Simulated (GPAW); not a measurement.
ZnS:

```
CELL_PARAMETERS angstrom
0.00000 2.70200 2.70200
2.70200 0.00000 2.70200
2.70200 2.70200 0.00000
ATOMIC_POSITIONS crystal
Zn 0.75000 0.75000 0.75000
S 0.00000 0.00000 0.00000
```

| Property | Result |
| --- | --- |
| Program | GPAW 26.7.0 |
| Task | relaxation of cell and atoms |
| Functional | PBE |
| Potentials or basis | GPAW PAW data sets (gpaw-data 1.2.1) |
| Cutoff | 600 eV |
| Basis | pw |
| k mesh | 9 × 9 × 9 |
| Occupations | fermi-dirac, width 0.05 eV |
| Spin | no spin polarisation |

At the start: pressure 1.6 GPa; volume 19.73 Å³/atom.

Task: How do energy, volume and symmetry change on relaxing?

Result: Over 3 steps the energy falls by 2.3 meV/atom and the volume is 20.16 Å³/atom (+2.2 %); space group F-43m (No. 216, to 0.05 Å).

The path:
| step | energy change (eV) | largest force (eV/Å) | pressure (GPa) | volume (Å³) |
| --- | --- | --- | --- | --- |
| 1 | 0.0000 | 0.0000 | 1.62 | 39.45 |
| 2 | -0.0016 | 0.0000 | 1.30 | 39.62 |
| 3 | -0.0047 | 0.0000 | 0.03 | 40.31 |

Final structure:
```yaml
crystal:
  lattice:
    - [0.00000, 2.72150, 2.72150]
    - [2.72150, 0.00000, 2.72150]
    - [2.72150, 2.72150, 0.00000]
  atoms:
    - { symbol: Zn, position: [0.75000, 0.75000, 0.75000] }
    - { symbol: S, position: [0.00000, 0.00000, 0.00000] }
```

Caveat: the real-space grid changes only in steps as the cell moves.

Run time: the PBE cell relaxation behind this (2 atoms in its input) took 56 s (wall time) on one thread of Arm Neoverse V1. The host was shared with other jobs, which can slow a run.
